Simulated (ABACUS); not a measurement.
The system is AsP.

```
As P
1.0
     1.84263    1.06384    3.32627
    -1.84263    1.06384    3.32627
     0.00000   -2.12769    3.32627
As P
1 1
Direct
  0.77252 0.77252 0.77252
  0.22748 0.22748 0.22748
```

The cell comes from a database or a generator and needn't be the stable form of this composition.

* Program: ABACUS 3.10.1
* Task: single point
* Functional: PBE
* Potentials or basis: PseudoDojo NC SR 0.4.1 PBE standard
* Cutoff: 1361 eV
* Density cutoff: 5442 eV
* Basis: DZP LCAO (the cutoffs set its grid)
* k mesh: 9 × 9 × 9
* Occupations: fermi-dirac, width 0.05 eV
* Spin: no spin polarisation

On this cell: pressure 0.9 GPa; largest force 0.187 eV/Å; band gap on the k mesh none (metal or under the smearing width).

The same run follows on a disturbed copy (atoms moved at random, drawn with an rms of 0.05 Å):

```xyz
2
Lattice="1.8426 1.0638 3.3263 -1.8426 1.0638 3.3263 0.0000 -2.1277 3.3263" Properties=species:S:1:pos:R:3 pbc="T T T"
As    0.0003    0.0241    7.7378
P     0.0077   -0.0259    2.2883
```

Q: What does the disturbed cell give?

A: The energy (extrapolated to zero smearing) moves by +4.6 meV/atom; pressure 1.2 GPa; largest force 0.415 eV/Å; band gap on the k mesh none (metal or under the smearing width).

Forces in eV/Å, atoms in the order of the input:
```
As   0.033 -0.272 -0.312
P   -0.033  0.272  0.312
```

Stress tensor (GPa, compression positive):
```
 0.69  0.02 -0.17
 0.02  1.55  1.28
-0.17  1.28  1.40
```

Caveats: the atomic orbitals were generated for these runs and aren't a published set; the basis of atomic orbitals isn't converged, which shifts pressures, moduli and gaps.

Run times: of two timed runs behind this (PBE single point; inputs of 2 atoms), the shorter needed 2.7 s of wall time and the longer 4.7 s, on 4 MPI ranks of Intel Xeon 6975P-C (Granite Rapids). Launch command: `OMP_NUM_THREADS=1 mpirun -np 4 abacus > log`. The hosts were shared, so the times are rough.
